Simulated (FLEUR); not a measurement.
Runs of FLEUR MaX-R8.1 (later development tree) on W. The structure is cubic, space group Im-3m (No. 229). The conventional cell has a = 3.165 Å, b = 3.165 Å, c = 3.165 Å, α = 90.00°, β = 90.00°, γ = 90.00°. Around W (site symmetry m-3m) lie 8 W at 2.74 Å. 

```tsv
task	level	spin	U	k mesh	gmax	muffin-tin radii	lmax	local orbitals a species	max iterations	kmax	gap on the mesh (eV)	V0 of scaled cells (Å³/atom)	B0 (GPa)
equation of state	PBE	off	-	12 × 12 × 12	12.9 1/bohr	W 2.35 bohr	W 10	W 4	-	4.17 1/bohr	-	16.16	300
equation of state	BLYP	off	-	12 × 12 × 12	12.9 1/bohr	W 2.35 bohr	W 10	W 4	-	4.17 1/bohr	-	(b)	270
single point	revPBE+U	off	W d U = 5 eV	12 × 12 × 12	22.5 1/bohr	W 2.4 bohr	W 9	W 3	100	4.5 1/bohr	none	-	-
single point	PBEsol	off	-	12 × 12 × 12	12.9 1/bohr	W 2.35 bohr	W 10	W 4	60	4.17 1/bohr	none	-	-
equation of state	SCAN	off	-	12 × 12 × 12	12.9 1/bohr	W 2.35 bohr	W 10	W 4	-	4.17 1/bohr	-	15.61	(a)
```

Alike in all rows: potentials or basis all-electron, FLAPW; cell as given; smearing fermi-dirac 0.05 eV.

Estimate the missing entries.

(a) 323; (b) 16.69.

Caveats: U without spin polarisation on a metal has little footing (some runs); the U is typed as a test and isn't derived for this compound (some runs); the meta-GGA is that of a development version, with a GGA for the radial functions and cores and without core tails (some runs).

A k mesh can miss the band edges, and the runs leave out spin-orbit coupling on W.

A gap of «none» marks a metal or a gap under the smearing width.

Not every run made on this cell is shown here.

Wall time of the runs, where recorded: revPBE+U single point, 26 s on one thread of AMD EPYC 7B13 (Zen 3); PBEsol single point, 35 s on one thread of Arm Neoverse V1. Launch command of the longer: `inpgen -f crystal.txt -profile fastHighL; fleur_MPI`. The times give a sense of scale, and aren't a controlled comparison. The hosts were shared with other jobs.
